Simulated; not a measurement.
EuO:

```
Eu O
1.0
     0.00000    2.57195    2.57195
     2.57195    0.00000    2.57195
     2.57195    2.57195    0.00000
Eu O
1 1
Direct
  0.00000 0.00000 0.00000
  0.50000 0.50000 0.50000
```

Base run:

- Program: an electronic-structure code
- Functional: PBEsol
- Potentials or basis: built-in PAW
- Cutoff: 420 eV (not typed: the program's choice for these potentials)
- k mesh: 9 × 9 × 9
- Occupations: fermi-dirac, width 0.05 eV
- Spin: collinear spin, ferromagnetic start
- Starting moments: [7.0, 0.0] μB

Its results: band gap on the k mesh none (metal or under the smearing width); pressure -9.1 GPa; net moment 6.97 μB per cell; site moments Eu +6.61; O -0.08 μB.

Question: The run is repeated on the same cell with these changes: functional from PBEsol to PBE. What comes out?

Answer: Band gap on the k mesh none (metal or under the smearing width); pressure -4.1 GPa; net moment 6.98 μB per cell; site moments Eu +6.62; O -0.08 μB.

PBE binds less tightly than PBEsol, so the same cell stands under more pressure.

Caveats: spin-orbit coupling is left out, which moves the levels of the heavy elements; a cell with one magnetic atom can't hold antiferromagnetic order, which such compounds often take; without U or exact exchange the f levels are misplaced, which can close gaps and shift moments and volumes; the PAW data sets come from PBE, with cores solved anew for the run's functional, which leaves a small shift of forces and pressure (some runs).

Wall time of the runs with 2 atoms in the input: PBEsol single point, 6.3 s; PBE band structure, 9.4 s. They ran on one thread of Intel Xeon at 2.3 GHz. Launch command: `dft run input.yaml --threads 1 --pin off --max-ram 3584MiB --backend cpu --events-out ev --progress --plain --runs-dir out`. Each time covers all that its run computed. The hosts were shared with other jobs. The program was a development build.
